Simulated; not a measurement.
**AgAsSe$_{2}$, a database entry at a rescaled volume**

```
CELL_PARAMETERS angstrom
3.90813 0.00000 0.00000
-1.95406 3.38454 0.00000
-1.95406 1.12818 6.78008
ATOMIC_POSITIONS crystal
Ag 0.50000 0.50000 0.50000
As 0.00000 0.00000 0.00000
Se 0.26000 0.74000 0.78000
Se 0.74000 0.26000 0.22000
```

Single point with r2SCAN, no spin polarisation. Cutoff 500 eV, PAW datasets, 10×10×10 Γ-centred k mesh, fermi-dirac filling (width 0.1 eV).

Problem. Is the cell too large or too small?

Solution. The pressure is -1.6 GPa (compression positive), so with the atoms held at these fractions the cell would first shrink.

Problem. Give the Bader charges.

Solution. Bader charges in e: Ag +0.41, As +0.64, Se -0.53. In the mean As gives up most and Se takes most.

Problem. What is the band gap?

Solution. The gap is 0.18 eV, indirect (the least direct gap found is 0.81 eV).

Problem. What is the character of the valence top and the conduction bottom?

Solution. Within 0.7 eV of the edges, the states project mainly on Se p (71 %) and As s (12 %) below the gap and on As p (47 %), Ag s (21 %) and Se p (19 %) above it.

Origin: a database entry at a rescaled volume. Caveats: the gap is not wide against the smearing.

Cost: the run behind this (4 atoms in its input) took 3.2 min of wall time on one thread (processor not recorded). The program was a development build.
